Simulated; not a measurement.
GaFe3: do energies and stresses tell the same story?

Computed with DFT PBE, scalar-relativistic, plane waves, PAW.

Settings: cutoff 420 eV, Γ-centred mesh 12×12×12 on the computed 4-atom cell, Gaussian smearing of 0.10 eV; collinear spin from starting moments -0.12 2.64 2.64 2.64 μB.

Relaxed cell: Pm-3m, a = 3.656 Å, b = 3.656 Å, c = 3.656 Å, α = 90.00°, β = 90.00°, γ = 90.00°, 4 atoms in the primitive cell. Whether it is the stable form of this composition wasn't checked.

Energies at zero smearing and pressures from the stress tensor, at volumes with shape and atoms relaxed:
```csv
V (Å³/atom),E − E(first) (meV/atom),P (GPa)
10.747,0.00,28.07
11.113,-53.97,19.25
11.480,-89.29,11.83
11.846,-109.20,5.52
12.212,-115.54,0.00
12.579,-109.96,-4.77
12.945,-94.28,-8.82
13.434,-60.25,-13.28
```

Check P = −dE/dV between neighbouring volumes, and get the bulk modulus from the pressures alone.

With 1 eV/Å³ = 160.2 GPa:
| middle V (Å³/atom) | −ΔE/ΔV (GPa) | mean P (GPa) |
| --- | --- | --- |
| 10.930 | 23.602 | 23.661 |
| 11.297 | 15.447 | 15.541 |
| 11.663 | 8.703 | 8.674 |
| 12.029 | 2.773 | 2.760 |
| 12.396 | -2.440 | -2.381 |
| 12.762 | -6.856 | -6.793 |
| 13.189 | -11.161 | -11.052 |

The two differ by 0.11 GPa at most. The mean of two end pressures misses the average over a step by about ΔV² P″/12, up to 0.13 GPa here; with that taken off 0.12 GPa remains. The stress is the derivative of the free energy, not of the energy at zero smearing, and with free energies 0.03 GPa remains. The largest site moment goes from 2.17 to 2.47 μB along the series, which bends P(V). Around V = 12.212 Å³/atom, the two neighbours give B = −V ΔP/ΔV = 12.212 × 10.28 / 0.733 = 171.4 GPa, against B0 = 170.1 GPa from the Birch–Murnaghan fit of the energies.

Only parallel moments were tried here.

Only this magnetic start was tried.

Timing: 9 of the runs behind this (inputs of 4 atoms) needed 23 s to 2.3 min of wall time each (median 28 s), on one thread of Arm Neoverse V1 or Arm Neoverse V2. For example: PBE single point (7 runs), 23 to 34 s each; PBE cell relaxation, 2.3 min. Launch command: `dft run input.yaml --threads 1 --pin off --max-ram 2560MiB --backend cpu --events-out ev --progress --plain --runs-dir out`. The times give a sense of scale, and aren't a controlled comparison. The hosts were shared, and the program was a development build.
